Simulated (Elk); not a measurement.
# MgSe at several volumes, all electrons

```xyz
2
Lattice="0.0000 2.9689 2.9689 2.9689 0.0000 2.9689 2.9689 2.9689 0.0000" Properties=species:S:1:pos:R:3 pbc="T T T"
Mg    0.0000    0.0000    0.0000
Se    4.4534    4.4534    4.4534
```

Atom numbers follow the list: Mg1, Se2.

The cell is the one relaxed in the Materials Project (mp-13031), not relaxed further here; entries there can be hypothetical.

The calculation used DFT, PBE, all-electron APW+lo, Dirac cores, scalar-relativistic bands (Elk 11.2.3 with local patches).

Numerical set-up: a Γ-centred 7×7×7 k mesh, Fermi–Dirac smearing of 0.0136 eV, R·Kmax = 8 on the mean sphere radius, lmax = 10, no spin polarisation; local orbitals for empty d or f shells were added to the species files; no run of a second program bears this one out, and levels, gaps and moments can depend on Elk's basis and start.

Sphere radii are held at Mg 2.14, Se 2.33 bohr in all runs.

```json
{"run": "V/V(cell) = 0.94", "gap on the k mesh (eV)": "?", "sphere charge Mg1 (e)": "10.466", "sphere charge Se2 (e)": "32.466"}
{"run": "V/V(cell) = 0.96", "gap on the k mesh (eV)": "2.85", "sphere charge Mg1 (e)": "10.452", "sphere charge Se2 (e)": "32.451"}
{"run": "V/V(cell) = 0.98", "gap on the k mesh (eV)": "2.76", "sphere charge Mg1 (e)": "10.440", "sphere charge Se2 (e)": "32.437"}
{"run": "V/V(cell) = 0.99", "gap on the k mesh (eV)": "2.71", "sphere charge Mg1 (e)": "10.434", "sphere charge Se2 (e)": "32.430"}
{"run": "V/V(cell) = 1", "gap on the k mesh (eV)": "2.67", "sphere charge Mg1 (e)": "10.428", "sphere charge Se2 (e)": "32.424"}
{"run": "V/V(cell) = 1.01", "gap on the k mesh (eV)": "2.62", "sphere charge Mg1 (e)": "10.422", "sphere charge Se2 (e)": "32.417"}
{"run": "V/V(cell) = 1.02", "gap on the k mesh (eV)": "2.58", "sphere charge Mg1 (e)": "10.416", "sphere charge Se2 (e)": "32.411"}
{"run": "V/V(cell) = 1.04", "gap on the k mesh (eV)": "?", "sphere charge Mg1 (e)": "10.406", "sphere charge Se2 (e)": "32.399"}
{"run": "V/V(cell) = 1.06", "gap on the k mesh (eV)": "?", "sphere charge Mg1 (e)": "10.396", "sphere charge Se2 (e)": "32.387"}
```

Question: Fill in "gap on the k mesh (eV)" for the row "V/V(cell) = 0.94".

Answer: 2.94.

Question: Fill in "gap on the k mesh (eV)" for the row "V/V(cell) = 1.06".

Answer: 2.42.

Question: Fill in "gap on the k mesh (eV)" for the row "V/V(cell) = 1.04".

Answer: 2.50.

Cost: 9 timed runs behind this (inputs of 2 atoms) took 31 to 71 s of wall time each (median 50 s), on one thread of Arm Neoverse N1 or Intel Xeon Platinum 8488C (Sapphire Rapids). Launch command: `OMP_NUM_THREADS=1 elk`. The hosts were shared with other jobs, which can slow a run.
